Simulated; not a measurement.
The system is TiPt3.

```
Pt Ti
1.0
     3.89700    0.00000    0.00000
     0.00000    3.89700    0.00000
     0.00000    0.00000    3.89700
Pt Ti
3 1
Direct
  0.50000 0.50000 0.00000
  0.50000 0.00000 0.50000
  0.00000 0.50000 0.50000
  0.00000 0.00000 0.00000
```

Program: an electronic-structure code. Alike in all runs: task band structure; potentials or basis all-electron LAPW, scalar-relativistic; no spin polarisation; cell as given; k mesh 7 × 7 × 7; smearing fermi-dirac 0.05 eV; basis error allowed 0.002 eV/atom.

**Question.** Order these runs on this cell by their pressure, lowest first.
A. level PBEsol; cutoff (eV) 254
B. level r2SCAN; cutoff (eV) 255
C. level LDA; cutoff (eV) 254

**Answer.** C (-5.0 GPa), A (0.5 GPa), B (5.0 GPa).

Runs at the PBE level aren't shown here.

Timing: 3 timed runs behind this (inputs of 4 atoms) took 37 to 39 s of wall time each, on 2 threads of Arm Neoverse V2. The hosts were shared with other jobs. The program was a development build.
